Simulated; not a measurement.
**Magnetic orders of CaVO₃**

These are results of an electronic-structure code, DFT PBE+U, scalar-relativistic, plane waves, PAW, not measurements.

```
Ca V O
1.0
     3.83041    0.00000    0.00000
     0.00000    3.83041    0.00000
     0.00000    0.00000    3.83041
Ca V O
1 1 3
Cartesian
  0.0000 0.0000 0.0000
  1.9152 1.9152 1.9152
  1.9152 1.9152 0.0000
  1.9152 0.0000 1.9152
  0.0000 1.9152 1.9152
```

* plane-wave cutoff: 420 eV
* Γ-centred k-mesh: 10×10×10
* occupation rule: Gaussian smearing, 0.05 eV
* U_eff on Löwdin-orthogonalised atomic d orbitals: V 2 eV
* list of starting moments (μB, in atom order): 0 2 0 0 0
* check for lower electronic states after the SCF: on

All runs keep this geometry, which isn't relaxed for the lowest state (largest force there 0.000 eV/Å, pressure -1.9 GPa) and needn't be a stable compound; relaxing each order can shift differences of a few meV. A propagation vector, in units of the reciprocal vectors, doubles the cell, which takes an equally dense mesh. Site moments are spin moments in atom-centred spheres that scale with the neighbour distance. The states are those that the runs reached from these starts; a lower one can exist.

```
                                                          start ends energy above lowest (meV/atom) site moments (μB) gap on mesh (eV) P (GPa)
                                                  ferromagnetic ferromagnetic                            0.00                                       V +0.85             metal     -1.9
antiferromagnetic, doubled cell, propagation vector (0, 0, 1/2) antiferromagnetic                            6.96  V +0.73, O -0.05 (×2), V -0.73, O +0.05 (×2) metal     -2.5
```

Symmetry holds off the tilts and polar distortions that many cubic perovskites undergo.

Cost: 2 runs of about 21 core-minutes in all, on Arm Neoverse V1 (shared hosts).